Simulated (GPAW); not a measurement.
I:

```xyz
4
Lattice="3.6350 -2.3950 0.0000 3.6350 2.3950 0.0000 0.0000 0.0000 9.7934" Properties=species:S:1:pos:R:3 pbc="T T T"
I     3.6350   -0.7152    3.7646
I     3.6350    1.6799    1.1321
I     3.6350    0.7152    6.0288
I     3.6350   -1.6799    8.6613
```

```yaml
Program: GPAW 26.7.0
Task: relaxation of cell and atoms
Functional: PBEsol
Potentials_or_basis: PAW data sets generated in the run's folder for this functional
Cutoff: 600 eV
Basis: pw
k_mesh: 5 × 5 × 2
Occupations: fermi-dirac, width 0.05 eV
Spin: no spin polarisation
```

At the start: pressure 0.3 GPa; volume 42.63 Å³/atom.

Problem. How do energy, volume and symmetry change on relaxing?

Solution. Over 22 steps the energy falls by 54.6 meV/atom and the volume is 40.02 Å³/atom (-6.1 %); space group Cmce (No. 64, to 0.05 Å).

Step by step:
```csv
step,energy change (eV),largest force (eV/Å),pressure (GPa),volume (Å³)
1,0.0000,0.9069,0.34,170.52
2,-0.0414,0.6582,-0.13,170.69
3,-0.0990,0.1724,-1.04,170.51
4,-0.1131,0.0454,-1.24,169.80
5,-0.1325,0.1377,-1.31,167.86
6,-0.1503,0.2431,-1.06,165.09
7,-0.1659,0.2509,-0.59,162.51
8,-0.1786,0.1558,0.00,160.57
9,-0.1810,0.1337,0.11,160.47
10,-0.1831,0.1351,0.15,160.39
11,-0.1919,0.1712,0.23,159.74
12,-0.2006,0.1782,0.24,158.68
13,-0.2069,0.1124,0.17,157.69
14,-0.2093,0.0348,0.08,157.35
15,-0.2096,0.0257,0.06,157.35
16,-0.2098,0.0306,0.05,157.39
17,-0.2106,0.0568,0.01,157.60
18,-0.2122,0.0881,-0.04,158.05
19,-0.2148,0.1086,-0.09,158.94
20,-0.2172,0.0817,-0.09,159.80
21,-0.2184,0.0227,-0.03,160.11
22,-0.2185,0.0010,0.00,160.07
```

Final structure:
```
I
1.0
     3.78136   -2.17252    0.00000
     3.78136    2.17252    0.00000
     0.00000   -0.00001    9.74223
I
4
Direct
  0.67080 0.32920 0.37672
  0.17080 0.82920 0.12328
  0.32920 0.67080 0.62328
  0.82920 0.17080 0.87672
```

Caveat: the real-space grid changes only in steps as the cell moves.

A run of the PBEsol cell relaxation behind this (4 atoms in its input) took 6.5 min (wall time) on one thread of Intel Xeon 6975P-C (Granite Rapids). The host was shared with other jobs.
